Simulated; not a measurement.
## Defect calculation, host SiC

Level of theory: DFT PBE, scalar-relativistic, plane waves, PAW. (420 eV cutoff, 3×3×3 k-mesh, Gaussian smearing of 0.01 eV, collinear spin)

Host crystal, relaxed:

```cif
data_structure
_symmetry_space_group_name_H-M 'P 1'
_symmetry_Int_Tables_number 1
_cell_length_a 3.0969
_cell_length_b 3.0969
_cell_length_c 3.0969
_cell_angle_alpha 60.000
_cell_angle_beta 60.000
_cell_angle_gamma 60.000
_cell_volume 21.00
loop_
_atom_site_label
_atom_site_type_symbol
_atom_site_fract_x
_atom_site_fract_y
_atom_site_fract_z
_atom_site_occupancy
Si1 Si 0.25000 0.25000 0.25000 1
C1 C 0.00000 0.00000 0.00000 1
```

Supercell of 16 atoms, rows in host cell vectors: 0 -2 2; 0 0 2; -2 0 2. Atoms relax at the host's cell, keeping the symmetry that the supercell leaves at the site. The cell is small, so energies carry finite-size errors of tenths of an eV. The host's Kohn–Sham gap is 1.37 eV. Atoms are taken from and returned to the elements' standard states. Charged cells are corrected for image charges with the computed static dielectric tensor (mean 10.4) and aligned with the host's potential at far atoms (alignment terms reach 0.40 eV; the program doubts the alignment in some charges, where it is up to 0.40 eV). No band-filling term is added, and the Fermi level counts from the host's valence band top.

The defect is a foreign atom on a Si site at (0.250, 0.250, 0.250) of the host cell.

```json
{"charge": "+1", "E_f at the valence band top (eV)": "2.17", "over the neutral state (eV)": "-0.57", "moment (μB)": "2.00", "largest move (Å)": "0.04", "atoms near the site": "4 C at 1.92 Å"}
{"charge": "0", "E_f at the valence band top (eV)": "2.74", "over the neutral state (eV)": "0.00", "moment (μB)": "3.00", "largest move (Å)": "0.05", "atoms near the site": "4 C at 1.95 Å"}
{"charge": "-1", "E_f at the valence band top (eV)": "4.51", "over the neutral state (eV)": "1.77", "moment (μB)": "3.78", "largest move (Å)": "0.07", "atoms near the site": "4 C at 1.96 Å"}
```

Among the charges computed the stable one is +1 at the valence band top, changing to 0 at 0.57 eV. In charge -1 the extra carrier would gain by moving to a band edge of the host, so it isn't bound in the gap. In charge 0, -1 the cell has partly filled bands: a level of the defect may be part filled, the carrier may sit in the host's bands, or levels may cross between the k points, so transitions that involve it are doubtful. Fractional moments come from partly filled bands of the small cell.

Problem. Which element is it? Judge by the nearest distance in charge 0 and covalent radii.
A. Na
B. Zr
C. W
D. Mn
E. Sc

Solution. D. The nearest neighbour is C at 1.95 Å, and the summed covalent radii with C are 2.15 Å for Mn, 2.42 Å for Na, 2.46 Å for Sc, 2.38 Å for W, 2.51 Å for Zr, so Mn fits best. Bonds can miss such sums by a tenth of an ångström or more.

Run times: 7 of the runs behind this (inputs of 2 to 29 atoms) took 0.99 to 96 s of wall time each (median 12 s), on 1 to 10 threads of AMD EPYC 7R43 (Zen 3) or Intel Xeon Platinum 8259CL (Skylake/Cascade Lake), where recorded. Among them: PBE single point, 0.99 s on 4 threads; PBE relaxation (3 runs), 12 to 14 s each on 4 threads. Launch command of the longest: `dft run input.yaml --threads 10 --pin off --max-ram 40960MiB --backend cpu --events-out ev --progress --plain --runs-dir out`. This isn't a like-for-like benchmark. Some machines were shared, and the program was a development build.
